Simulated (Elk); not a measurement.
MgTe in Elk: the effect of functional

Crystal: MgTe.

```
Te Mg
1.0
     0.00000    2.97240    2.97240
     2.97240    0.00000    2.97240
     2.97240    2.97240    0.00000
Te Mg
1 1
Direct
  0.50000 0.50000 0.50000
  0.00000 0.00000 0.00000
```

The cell comes from a database or a generator and needn't be the stable form of this composition.

Alike in all runs:

- Program: Elk 11.2.3 (patched build)
- Task: band structure
- Potentials or basis: APW+lo
- rgkmax: 8
- k mesh: 8 × 8 × 8
- Occupations: fermi-dirac, width 0.05 eV
- Spin: no spin polarisation

```csv
functional,gap on the mesh (eV)
LDA,0.36
PBEsol,?
TB-mBJ,1.23
```

Task: What does the run with functional PBEsol give?

Result: gap on the mesh 0.44 eV.

Caveats: spin-orbit coupling is left out, which moves the levels of the heavy elements; some core charge leaks from the spheres; this is a model potential without an energy functional, so only levels have meaning (some runs).

Wall times with 2 atoms in the input: PBEsol band structure, 24 s; LDA band structure, 25 s; TB-mBJ band structure, 3.2 min. They ran on 2 threads of Arm Neoverse N1. Launch command: `OMP_NUM_THREADS=2 elk`. The times give a sense of scale, and aren't a controlled comparison. The hosts were shared with other jobs.
